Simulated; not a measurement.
Structure: NaMgF3 (Pm-3m) from a database structure, at its r2SCAN minimum. Space group Pm-3m (No. 221), cubic; a = 3.887 Å in the conventional setting, 11.74 Å³ an atom. Around Na lie 12 F at 2.75 Å; around Mg lie 6 F at 1.94 Å; around F lie 2 Mg at 1.94 Å and 4 Na at 2.75 Å.

```
Na Mg F
1.0
     3.88688    0.00000    0.00000
     0.00000    3.88688    0.00000
     0.00000    0.00000    3.88688
Na Mg F
1 1 3
Direct
  0.00000 0.00000 0.00000
  0.50000 0.50000 0.50000
  0.50000 0.50000 0.00000
  0.50000 0.00000 0.50000
  0.00000 0.50000 0.50000
```

5 runs of a plane-wave code on this cell differ in the functional (and in the settings that go with it). Levels are in eV from each run's valence top; v1 is the last filled band, c1 the first empty one.

Run A, mean stress +4.0 GPa (compression positive):
```
point     v4     v3     v2     v1     c1     c2
    Γ  -0.68  -0.45  -0.45  -0.45   6.17  13.73
    X  -1.09  -0.90  -0.54  -0.54   9.17   9.64
    M  -1.20  -1.08  -1.08  -0.01  10.78  11.43
```

Run B, mean stress -1.7 GPa (compression positive):
```
point     v4     v3     v2     v1     c1     c2
    Γ  -0.77  -0.45  -0.45  -0.45  12.34  19.89
    X  -1.20  -0.99  -0.57  -0.57  15.48  15.99
    M  -1.24  -1.19  -1.19  -0.01  17.24  17.86
```

Run C, mean stress +1.1 GPa (compression positive):
```
point     v4     v3     v2     v1     c1     c2
    Γ  -0.73  -0.45  -0.45  -0.45   9.12  16.70
    X  -1.15  -0.95  -0.56  -0.56  12.20  12.69
    M  -1.22  -1.14  -1.14  -0.01  13.89  14.53
```

Run D, mean stress 0.0 GPa (compression positive):
```
point     v4     v3     v2     v1     c1     c2
    Γ  -0.85  -0.46  -0.46  -0.46  18.29  25.74
    X  -1.28  -1.06  -0.60  -0.60  21.46  22.07
    M  -1.28  -1.27  -1.27  -0.01  23.30  23.97
```

Run E, mean stress +1.2 GPa (compression positive):
```
point     v4     v3     v2     v1     c1     c2
    Γ  -0.73  -0.45  -0.45  -0.45   8.35  15.92
    X  -1.14  -0.94  -0.56  -0.56  11.41  11.91
    M  -1.22  -1.14  -1.14  -0.01  13.10  13.75
```

Question: Match the runs to PBE, HSE06, DDH-PBE0, PBE0, Hartree-Fock.

Answer: A is PBE, B is DDH-PBE0, C is PBE0, D is Hartree-Fock, E is HSE06. In order of the gap: PBE 6.17, HSE06 8.35, PBE0 9.12, DDH-PBE0 12.34, Hartree-Fock 18.29 eV.

No spin polarisation and no zero-point or thermal motion.

The program warns that its thresholds are loose for a hybrid's stress.

The meshes of the hybrids are coarse, so their gaps aren't converged to the digits shown.

Cost: 8 timed runs behind this (inputs of 5 atoms) took 1.9 to 90 s of wall time each (median 36 s), on 2 threads of AMD EPYC 7R13 (Zen 3), plus one NVIDIA H100 GPU for 4 of the runs. Among them: PBE band structure, 1.9 s on 2 threads; PBE relaxation, 3.3 s on 2 threads; r2SCAN relaxation, 8.9 s on 2 threads; PBE0 single point, 64 s on one NVIDIA H100 GPU, with 2 threads; HSE06 single point, 71 s on one NVIDIA H100 GPU, with 2 threads. The times give a sense of scale, and aren't a controlled comparison. The hosts were shared, and the program was a development build.
